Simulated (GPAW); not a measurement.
# SnSe2 (P-3m1) in GPAW: notebook

The runs below take SnSe2 through relaxation of cell and atoms, single point, with r2SCAN+D3(BJ), LDA.

Program: GPAW 26.7.0. These are calculated values, not measurements. Logs are shortened: lines on timing, memory, paths and dates and some standing lists are left out, and cuts for length are marked. The log counts tension as positive stress, the text compression.

## (1) The structure

The structure is trigonal, space group P-3m1 (No. 164). Conventional cell: a = 3.811 Å, b = 3.811 Å, c = 6.136 Å, α = 90.00°, β = 90.00°, γ = 120.00°. Sn (site symmetry -3m) has 6 Se at 2.68 Å as nearest neighbours. Around Se (site symmetry 3m) lie 3 Sn at 2.68 Å.

## (2) Relaxation of cell and atoms, r2SCAN+D3(BJ)

Contents of run.py:

```python
from ase.calculators.mixing import SumCalculator
from ase.filters import FrechetCellFilter
from ase.io import read, write
from ase.optimize import BFGS
from dftd3.ase import DFTD3
from gpaw import GPAW, PW

atoms = read('SnSe2.cif')

calc = GPAW(mode=PW(600),
            xc='MGGA_X_R2SCAN+MGGA_C_R2SCAN',
            kpts={'size': (6, 6, 3), 'gamma': True},
            occupations={'name': 'fermi-dirac', 'width': 0.05},
            nbands=24,
            convergence={'density': 1e-05, 'energy': 1e-05},
            maxiter=150,
            txt='gpaw.txt')
atoms.calc = SumCalculator([calc, DFTD3(method='r2scan', damping='d3bj')])
opt = BFGS(FrechetCellFilter(atoms), trajectory='relax.traj', logfile='-')
done = opt.run(fmax=0.01, steps=40)
calc.write('gs.gpw')
write('result.traj', atoms)
print('Converged:', done)
print('Cell:', atoms.cell.cellpar().round(4))
print('Volume:', round(atoms.get_volume(), 4))
print(atoms.get_scaled_positions().round(5))
```

Contents of SnSe2.cif:

```cif
data_SnSe2
_cell_length_a 3.81100000
_cell_length_b 3.81100000
_cell_length_c 6.13600000
_cell_angle_alpha 90.00000000
_cell_angle_beta 90.00000000
_cell_angle_gamma 120.00000000
_space_group_name_H-M_alt 'P1'
_space_group_name_Hall 'P 1'
_space_group_IT_number 1
loop_
_space_group_symop_operation_xyz
'x,y,z'
loop_
_atom_site_label
_atom_site_type_symbol
_atom_site_symmetry_multiplicity
_atom_site_Wyckoff_symbol
_atom_site_fract_x
_atom_site_fract_y
_atom_site_fract_z
_atom_site_occupancy
Sn1 Sn 1 a 0.0000000000 0.0000000000 0.0000000000 1
Se1 Se 1 a 0.6666666667 0.3333333333 0.7510000000 1
Se2 Se 1 a 0.3333333333 0.6666666667 0.2490000000 1
```

Potentials or basis: GPAW PAW data sets (gpaw-data 1.2.1), pw.

Started as:

```bash
$ OMP_NUM_THREADS=1 python run.py
```

gpaw.txt:

```text
__  _  _
 | _ |_)|_||  |
 |__||  | ||/\| - 26.7.0

Input parameters:
  mode=PW(ecut=600.0),
  convergence={'density': 1e-05, 'energy': 1e-05},
  kpts=MonkhorstPack(size=(6, 6, 3), gamma=True),
  maxiter=150,
  nbands=24,
  occupations=Occupations(name='fermi-dirac', width=0.05),
  xc=XC(name='MGGA_X_R2SCAN+MGGA_C_R2SCAN')

Diagonalizing LCAO Hamiltonian
Converting LCAO to pw mode

             Se

         Se

       Sn

Atoms  # Å, Bohr magnetons
|   | symbol |         x |        y |        z |    initial magnetic moments |
|---|--------|-----------|----------|----------|-----------------------------|
| 0 |     Sn |  0.000000 | 0.000000 | 0.000000 | ( 0.0000,  0.0000,  0.0000) |
| 1 |     Se |  1.905500 | 1.100141 | 4.608136 | ( 0.0000,  0.0000,  0.0000) |
| 2 |     Se | -0.000000 | 2.200282 | 1.527864 | ( 0.0000,  0.0000,  0.0000) |

Unit cell  # Å
| periodic |         x |        y |        z |  lengths |     angles |
|----------|-----------|----------|----------|----------|------------|
|      yes |  3.811000 | 0.000000 | 0.000000 | 3.811000 |  90.000000 |
|      yes | -1.905500 | 3.300423 | 0.000000 | 3.811000 |  90.000000 |
|      yes |  0.000000 | 0.000000 | 6.136000 | 6.136000 | 120.000000 |

Number of symmetries: 12
Symmetry operations  # r_c * U_cc + t_c -> r_c
|    | kind |            matrix            |
|----|------|------------------------------|
|  0 |  σ   |  1, 1, 0,  0,-1, 0,  0, 0, 1 |
|  1 |  S6  |  1, 1, 0, -1, 0, 0,  0, 0,-1 |
|  2 |  E   |  1, 0, 0,  0, 1, 0,  0, 0, 1 |
|  3 |  C2  |  1, 0, 0, -1,-1, 0,  0, 0,-1 |
|  4 |  C2  |  0, 1, 0,  1, 0, 0,  0, 0,-1 |
|  5 |  C3  |  0, 1, 0, -1,-1, 0,  0, 0, 1 |
|  6 |  S6  |  0,-1, 0,  1, 1, 0,  0, 0,-1 |
|  7 |  σ   |  0,-1, 0, -1, 0, 0,  0, 0, 1 |
|  8 |  σ   | -1, 0, 0,  1, 1, 0,  0, 0, 1 |
|  9 |  i   | -1, 0, 0,  0,-1, 0,  0, 0,-1 |
| 10 |  C3  | -1,-1, 0,  1, 0, 0,  0, 0, 1 |
| 11 |  C2  | -1,-1, 0,  0, 1, 0,  0, 0,-1 |

BZ-sampling:
  Number of BZ points: 108
  Number of IBZ points: 17

  Monkhorst-Pack size: [6, 6, 3]
  Monkhorst-Pack shift: [0.08333333333333333, 0.08333333333333333, 0.0]

K-points  # in reciprocal-cell coordinates
|     |                                coordinates |     weight |
|-----|--------------------------------------------|------------|
|   0 | (  0.00000000,   0.00000000,   0.00000000) | 0.00925926 |
|   1 | (  0.00000000,   0.00000000,   0.33333333) | 0.01851852 |
|   2 | (  0.16666667,   0.00000000,  -0.33333333) | 0.05555556 |
|   3 | (  0.16666667,   0.00000000,   0.00000000) | 0.05555556 |
|   4 | (  0.16666667,   0.00000000,   0.33333333) | 0.05555556 |
|   5 | (  0.33333333,  -0.16666667,   0.00000000) | 0.05555556 |
|   6 | (  0.33333333,  -0.16666667,   0.33333333) | 0.11111111 |
|   7 | (  0.33333333,   0.00000000,  -0.33333333) | 0.05555556 |
|   8 | (  0.33333333,   0.00000000,   0.00000000) | 0.05555556 |
|   9 | (  0.33333333,   0.00000000,   0.33333333) | 0.05555556 |
| ... |                                            |            |
|  16 | (  0.50000000,   0.50000000,   0.33333333) | 0.05555556 |

Plane wave coefficients: 2593
Cutoff: 600.0 eV

Spin-components: 1 (collinear spins)
Bands:           24
Projectors:      16
Spin-degeneracy: 2
Datatype:        complex128

Parallelization:
  kpt:    1
  domain: 1
  band:   1

Density:
  Valence electrons: 26.0
  Components: 1
  Grid points: [24 24 35]
  Charge: 0.0  # |e|

Potential:
  Grid points: [24 24 35]

species:
  Sn:
    name:    Tin
    Z:       50.0
    valence: 14
    core:    36
    charge:  0.0  # [|e|]
    compensation charges:
      type: gauss
      rc: 0.38  # [Å]
      lmax: 2
    cutoffs:
      filter: 2.23  # [Å]
      core: 2.35  # [Å]
    projectors
[... 17 lines left out ...]
    compensation charges:
      type: gauss
      rc: 0.27  # [Å]
      lmax: 2
    cutoffs:
      filter: 1.77  # [Å]
      core: 2.67  # [Å]
    projectors
    | kind |    occ | energy [eV] | rcut [Å] |
    |------|--------|-------------|----------|
    |   4s |  2.000 |     -17.277 |    0.847 |
    |   4p |  4.000 |      -6.512 |    1.005 |
    |    s |        |       9.935 |    0.847 |
    |    p |        |      20.699 |    1.005 |
    |    d |        |       0.000 |    0.847 |

    Using partial waves for Se as LCAO basis

Reference energy: -300217.757568  # eV

eigensolver:
  PPCG
  Converge bands: occupied
  niter=2

density mixing:
  MSR1-Mixer
  Pratt-step length: 0.05
  Maximum mixing coefficient: 0.75
  Old densities: 10
  SVD Regularization: 0.005
  Good broyden scale: 1.0
  Trust region scale: 1.0
  Backstep threshold: 4.0
  History deletion threshold: 6.0
  Fourier metric: weight=20.0, sigma=0.015

occupation numbers:
  Fermi-Dirac:
    width: 0.0500  # eV

poisson solver:
  ecut: 4800.0  # eV

xc functional:
  name: MGGA_X_R2SCAN+MGGA_C_R2SCAN with 2 nearest neighbor stencil

convergence criteria:
- Maximum integral of absolute [dens]ity change: 1e-05 electrons / valence electron
- Maximum [total energy] change in last 3 cyles: 1e-05 eV / valence electron
- Maximum integral of absolute [eigenst]ate change: 4e-08 eV^2 / valence electron
maximum number of iterations: 150

SCF iterations
|iter     | |      energy | eigst |  dens |
|---------|-|-------------|-------|-------|
|iter:   1| |  -48.796174 | +0.05 |       |
|iter:   2| |  -45.297082 | -1.24 | -1.23 |
|iter:   3| |-274730827.678752 | +8.31 | -1.21 |
|iter:   4| |   -7.058541 | +1.99 | +3.14 |
|iter:   5| |  -45.240864 | +1.09 | -0.55 |
|iter:   6| |  -45.288305 | -0.91 | -1.27 |
|iter:   7| |  -45.246495 | -2.64 | -1.61 |
|iter:   8| |  -45.197123 | -2.53 | -1.72 |
|iter:   9| |  -45.192587 | -3.27 | -2.16 |
|iter:  10| |  -45.193041 | -4.19 | -2.81 |
|iter:  11| |  -45.192858 | -5.64 | -2.88 |
|iter:  12| |  -45.192766 | -5.74 | -3.09 |
|iter:  13| |  -45.192747c| -5.88 | -3.43 |
|iter:  14| |  -45.192747c| -7.86c| -4.54 |
|iter:  15| |  -45.192747c| -7.89c| -4.92 |
|iter:  16| |  -45.192747c| -8.59c| -5.64c|

Converged in 16 steps
Energy contributions relative to reference atoms: (reference = -300217.757568)

Energy contributions:
  Kinetic:          32.242851
  Coulomb:         -28.256120
  Zero:             -0.338814
  External:          0.000000
  Xc:              -48.840664
  Entropy:          -0.000003
  Spinorbit:         0.000000
  ----------------------------
  Free energy:     -45.192749
  Extrapolated:    -45.192747

dipole moment: (-6.305452, -10.921363, -20.304514)  # |e|*Ang

Fermi level: 5.375
Eigenvalues  # (at kpt = [0.000, 0.000, 0.000])
| band index |      eig [eV] | occ [0-2] |
|------------|---------------|-----------|
|          0 |       -17.109 |     2.000 |
|        ... |               |           |
|          5 |        -9.651 |     2.000 |
|          6 |        -7.806 |     2.000 |
|          7 |        -1.248 |     2.000 |
|          8 |         4.113 |     2.000 |
|          9 |         4.113 |     2.000 |
|         10 |         4.435 |     2.000 |
[... 8 lines left out ...]
|         19 |        14.379 |     0.000 |
|         20 |        15.243 |     0.000 |
|        ... |               |           |
|         23 |        16.290 |     0.000 |

Gap: 1.066 eV
Transition (v -> c):
  (s=0, k=0, n=12, [0.00, 0.00, 0.00]) -> (s=0, k=16, n=13, [0.50, 0.50, 0.33])
Direct/indirect transitions are different
Direct gap: 1.533 eV
Transition at: (s=0, k=0, n=12, [0.00, 0.00, 0.00])

Stress tensor  # eV/Ang^3
|         x |         y |         z |
|-----------|-----------|-----------|
| -0.018869 |  0.000000 |  0.000000 |
|  0.000000 | -0.018869 |  0.000000 |
|  0.000000 |  0.000000 | -0.028101 |

Forces  # eV/Ang
|        x |        y |        z |
|----------|----------|----------|
|  0.00000 |  0.00000 |  0.00000 |  # Sn   0
|  0.00000 |  0.00000 | -0.48367 |  # Se   1
| -0.00000 | -0.00000 |  0.48367 |  # Se   2

Interpolating wave functions to new cell

             Se

         Se

       Sn

Atoms  # Å, Bohr magnetons
|   | symbol |         x |         y |        z |    initial magnetic moments |
|---|--------|-----------|-----------|----------|-----------------------------|
| 0 |     Sn |  0.000000 | -0.000000 | 0.000000 | ( 0.0000,  0.0000,  0.0000) |
| 1 |     Se |  1.908353 |  1.101788 | 4.613162 | ( 0.0000,  0.0000,  0.0000) |
| 2 |     Se | -0.000000 |  2.203576 | 1.538866 | ( 0.0000,  0.0000,  0.0000) |

Unit cell  # Å
| periodic |         x |        y |         z |  lengths |     angles |
|----------|-----------|----------|-----------|----------|------------|
|      yes |  3.816705 | 0.000000 | -0.000000 | 3.816705 |  90.000000 |
|      yes | -1.908353 | 3.305363 |  0.000000 | 3.816705 |  90.000000 |
|      yes | -0.000000 | 0.000000 |  6.152028 | 6.152028 | 120.000000 |

Number of symmetries: 12
Symmetry operations  # r_c * U_cc + t_c -> r_c
|    | kind |            matrix            |
|----|------|------------------------------|
|  0 |  σ   |  1, 1, 0,  0,-1, 0,  0, 0, 1 |
|  1 |  S6  |  1, 1, 0, -1, 0, 0,  0, 0,-1 |
|  2 |  E   |  1, 0, 0,  0, 1, 0,  0, 0, 1 |
|  3 |  C2  |  1, 0, 0, -1,-1, 0,  0, 0,-1 |
|  4 |  C2  |  0, 1, 0,  1, 0, 0,  0, 0,-1 |
|  5 |  C3  |  0, 1, 0, -1,-1, 0,  0, 0, 1 |
|  6 |  S6  |  0,-1, 0,  1, 1, 0,  0, 0,-1 |
|  7 |  σ   |  0,-1, 0, -1, 0, 0,  0, 0, 1 |
|  8 |  σ   | -1, 0, 0,  1, 1, 0,  0, 0, 1 |
|  9 |  i   | -1, 0, 0,  0,-1, 0,  0, 0,-1 |
| 10 |  C3  | -1,-1, 0,  1, 0, 0,  0, 0, 1 |
| 11 |  C2  | -1,-1, 0,  0, 1, 0,  0, 0,-1 |

BZ-sampling:
  Number of BZ points: 108
  Number of IBZ points: 17

  Monkhorst-Pack size: [6, 6, 3]
  Monkhorst-Pack shift: [0.08333333333333333, 0.08333333333333333, 0.0]

K-points  # in reciprocal-cell coordinates
|     |                                coordinates |     weight |
|-----|--------------------------------------------|------------|
|   0 | (  0.00000000,   0.00000000,   0.00000000) | 0.00925926 |
|   1 | (  0.00000000,   0.00000000,   0.33333333) | 0.01851852 |
|   2 | (  0.16666667,   0.00000000,  -0.33333333) | 0.05555556 |
|   3 | (  0.16666667,   0.00000000,   0.00000000) | 0.05555556 |
|   4 | (  0.16666667,   0.00000000,   0.33333333) | 0.05555556 |
|   5 | (  0.33333333,  -0.16666667,   0.00000000) | 0.05555556 |
|   6 | (  0.33333333,  -0.16666667,   0.33333333) | 0.11111111 |
|   7 | (  0.33333333,   0.00000000,  -0.33333333) | 0.05555556 |
|   8 | (  0.33333333,   0.00000000,   0.00000000) | 0.05555556 |
|   9 | (  0.33333333,   0.00000000,   0.33333333) | 0.05555556 |
| ... |                                            |            |
|  16 | (  0.50000000,   0.50000000,   0.33333333) | 0.05555556 |

Plane wave coefficients: 2613
Cutoff: 600.0 eV

Spin-components: 1 (collinear spins)
Bands:           24
Projectors:      16
Spin-degeneracy: 2
Datatype:        complex128

Parallelization:
  kpt:    1
  domain: 1
  band:   1

Density:
  Valence electrons: 26.0
  Components: 1
  Grid points: [24 24 35]
  Charge: 0.0  # |e|
[... 2889 lines left out ...]
Fermi level: 5.014
Eigenvalues  # (at kpt = [0.000, 0.000, 0.000])
| band index |      eig [eV] | occ [0-2] |
|------------|---------------|-----------|
|          0 |       -17.371 |     2.000 |
|        ... |               |           |
|          5 |        -9.728 |     2.000 |
|          6 |        -8.043 |     2.000 |
|          7 |        -1.580 |     2.000 |
|          8 |         3.937 |     2.000 |
|          9 |         3.937 |     2.000 |
|         10 |         4.235 |     2.000 |
[... 8 lines left out ...]
|         19 |        14.115 |     0.000 |
|         20 |        14.724 |     0.000 |
|        ... |               |           |
|         23 |        15.946 |     0.000 |

Gap: 1.040 eV
Transition (v -> c):
  (s=0, k=3, n=12, [0.17, 0.00, 0.00]) -> (s=0, k=16, n=13, [0.50, 0.50, 0.33])
Direct/indirect transitions are different
Direct gap: 1.539 eV
Transition at: (s=0, k=16, n=12, [0.50, 0.50, 0.33])

Stress tensor  # eV/Ang^3
|         x |         y |         z |
|-----------|-----------|-----------|
| -0.006484 |  0.000000 | -0.000000 |
|  0.000000 | -0.006484 |  0.000000 |
| -0.000000 |  0.000000 | -0.006774 |

Forces  # eV/Ang
|        x |        y |        z |
|----------|----------|----------|
| -0.00000 |  0.00000 |  0.00000 |  # Sn   0
|  0.00000 | -0.00000 | -0.00269 |  # Se   1
| -0.00000 |  0.00000 |  0.00269 |  # Se   2

# Writing to gs.gpw (mode='')
```

Wall time 15 min (1 thread of Arm Neoverse V2, shared host); peak memory 1.8 GiB.

What came out:

- Free energy: -45.7261 eV
- Relaxed volume: 26.41 Å³/atom
- Relaxed cell: a = 3.824 Å, b = 3.824 Å, c = 6.256 Å, α = 90.00°, β = 90.00°, γ = 120.00°
- Space group after relaxing (to 0.05 Å): P-3m1 (No. 164)
- Energy gained by relaxing: 8.6 meV/atom
- Ionic steps: 13
- Pressure after relaxing: 0.0 GPa
- Largest force after relaxing: 0.008 eV/Å
- Band gap on the k mesh: 1.04 eV, indirect (least direct gap 1.54 eV)
- Dispersion energy per atom: -0.165 eV

Forces on the atoms (eV/Å):
```
Sn   0.000  0.000  0.000
Se   0.000  0.000 -0.008
Se   0.000  0.000  0.008
```

Step by step:
```csv
step,energy change (eV),largest force (eV/Å),pressure (GPa),volume (Å³)
1,0.0000,0.4895,2.44,77.18
2,-0.0120,0.3480,1.72,77.61
3,-0.0251,0.0059,0.04,78.70
4,-0.0252,0.0066,-0.02,78.74
5,-0.0252,0.0191,-0.05,78.77
6,-0.0254,0.0328,-0.07,78.79
7,-0.0255,0.0350,-0.02,78.79
8,-0.0256,0.0249,0.06,78.77
9,-0.0256,0.0143,0.11,78.76
10,-0.0257,0.0028,0.14,78.80
11,-0.0258,0.0099,0.15,78.90
12,-0.0259,0.0146,0.11,79.08
13,-0.0259,0.0083,0.04,79.23
```

Final structure:
```
Sn Se
1.0
     3.82406    0.00000    0.00000
    -1.91203    3.31173    0.00000
     0.00000    0.00000    6.25613
Sn Se
1 2
Direct
  0.00000 0.00000 0.00000
  0.66667 0.33333 0.74896
  0.33333 0.66667 0.25104
```

Caveat: the real-space grid changes only in steps as the cell moves; the PAW data sets were made with another functional, which shifts forces and pressure a little; spin-orbit coupling is left out, which moves the levels of the heavy elements; an odd mesh through Γ misses points on the zone boundary, where band edges often lie.

## (3) Single point, LDA

Contents of run.py:

```python
from ase.dft.bandgap import bandgap
from ase.io import read, write
from ase.units import GPa
from gpaw import GPAW, PW, setup_paths

setup_paths.insert(0, '.')

atoms = read('POSCAR')

calc = GPAW(mode=PW(450),
            xc='LDA',
            kpts={'size': (7, 7, 4), 'gamma': True},
            occupations={'name': 'fermi-dirac', 'width': 0.05},
            setups={'Se': 'jth', 'Sn': 'jth'},
            nbands=-11,
            convergence={'density': 1e-05, 'energy': 1e-05},
            maxiter=80,
            txt='gpaw.txt')
atoms.calc = calc
energy = atoms.get_potential_energy()
forces = atoms.get_forces()
stress = atoms.get_stress()
calc.write('gs.gpw')
write('result.traj', atoms)
print(f'Energy: {energy:.6f} eV')
print('Forces (eV/A):')
print(forces.round(4))
print('Stress (GPa):', (stress / GPa).round(3))
print('Fermi level:', round(calc.get_fermi_level(), 4), 'eV')
print(f'Gap: {bandgap(calc)[0]:.4f} eV, direct: {bandgap(calc, direct=True)[0]:.4f} eV')
```

Contents of POSCAR:

```
SnSe2
1.0
    3.8110000000      0.0000000000      0.0000000000
   -1.9055000000      3.3004228138      0.0000000000
    0.0000000000      0.0000000000      6.1360000000
Sn Se
1 2
Direct
    0.0000000000      0.0000000000      0.0000000000
    0.6666666667      0.3333333333      0.7510000000
    0.3333333333      0.6666666667      0.2490000000
```

Potentials or basis: JTH PAW 2.0, LDA, pw.

Started as:

```bash
$ OMP_NUM_THREADS=1 python run.py
```

It took 9 s on 1 thread of Intel Xeon 6975P-C (Granite Rapids), shared host; peak memory 0.17 GiB.

Results (log left out):

| Item | Value |
| --- | --- |
| Free energy | -13.5294 eV |
| Pressure | 0.4 GPa |
| Largest force | 0.481 eV/Å |
| Band gap on the k mesh | 0.68 eV, indirect (least direct gap 0.88 eV) |

Forces in eV/Å, atoms in the order of the input:
```
Sn   0.000  0.000  0.000
Se   0.000  0.000 -0.481
Se   0.000  0.000  0.481
```

Stress tensor (GPa, compression positive):
```
-0.16  0.00  0.00
 0.00 -0.16  0.00
 0.00  0.00  1.49
```

Levels at points of the mesh, in eV from the valence-band top:
| k point | band 9 | band 10 | band 11 | band 12 | band 13 | band 14 | band 15 | band 16 | band 17 | band 18 |
| --- | --- | --- | --- | --- | --- | --- | --- | --- | --- | --- |
| (0.00, 0.00, 0.00) | -0.70 | -0.70 | -0.36 | -0.36 | 0.00 | 0.88 | 2.80 | 4.56 | 4.56 | 8.09 |
| (0.00, 0.00, 0.50) | -2.09 | -0.79 | -0.79 | -0.21 | -0.21 | 2.33 | 2.76 | 4.28 | 4.28 | 8.05 |

Caveat: the cutoff is short for stress and forces, so pressures can be off by a GPa or more; the program truncates these outside data sets; spin-orbit coupling is left out, which moves the levels of the heavy elements; an odd mesh through Γ misses points on the zone boundary, where band edges often lie.
